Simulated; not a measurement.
All numbers below come from an electronic-structure code, DFT PBE, scalar-relativistic, plane waves, PAW. Settings: cutoff 420 eV, Γ-centred meshes spaced at most about 0.3 Å⁻¹, and about 0.25 Å⁻¹ or finer for metals (2π included), Gaussian smearing. No spin polarisation.

All energies are static (0 K, no zero-point motion).

Question: Order these relaxed structures of SnS₂ by energy, lowest first, with the energy over the lowest of them.
A.

Space group Fd-3m:1 (No. 227). a = 10.550 Å, b = 10.550 Å, c = 10.550 Å, α = 90.00°, β = 90.00°, γ = 90.00°
```json
{"atom": "Sn", "site": "16c", "symmetry": ".-3m", "x": "0.6250", "y": "0.8750", "z": "0.3750"}
{"atom": "S", "site": "32e", "symmetry": ".3m", "x": "0.8784", "y": "0.1216", "z": "0.1216"}
```

B.

Space group Fd-3m:1 (No. 227). a = 7.881 Å, b = 7.881 Å, c = 7.881 Å, α = 90.00°, β = 90.00°, γ = 90.00°
```json
{"atom": "Sn", "site": "8b", "symmetry": "-43m", "x": "0.0000", "y": "0.0000", "z": "0.5000"}
{"atom": "S", "site": "16c", "symmetry": ".-3m", "x": "0.1250", "y": "0.1250", "z": "0.1250"}
```

Answer: A (0 meV/atom), B (969 meV/atom). Counting S atoms around Sn (those within 1.25 times the shortest such distance or 1.15 times the sum of covalent radii; the shortest distance is added where it is long for a bond): A has Sn 6; B has Sn 12 from 3.3 Å. Origin: A, reached from a Materials Project cell; B, invented. The lowest form computed isn't among them: it has the cadmium iodide type, space group P-3m1 (No. 164), 27.5 Å³/atom, is reached from a Materials Project cell and lies 10 meV/atom below the best shown.

Cells relaxed within their symmetry can be saddle points. Some candidate types were left out of the draw beforehand, so a known form may be missing.
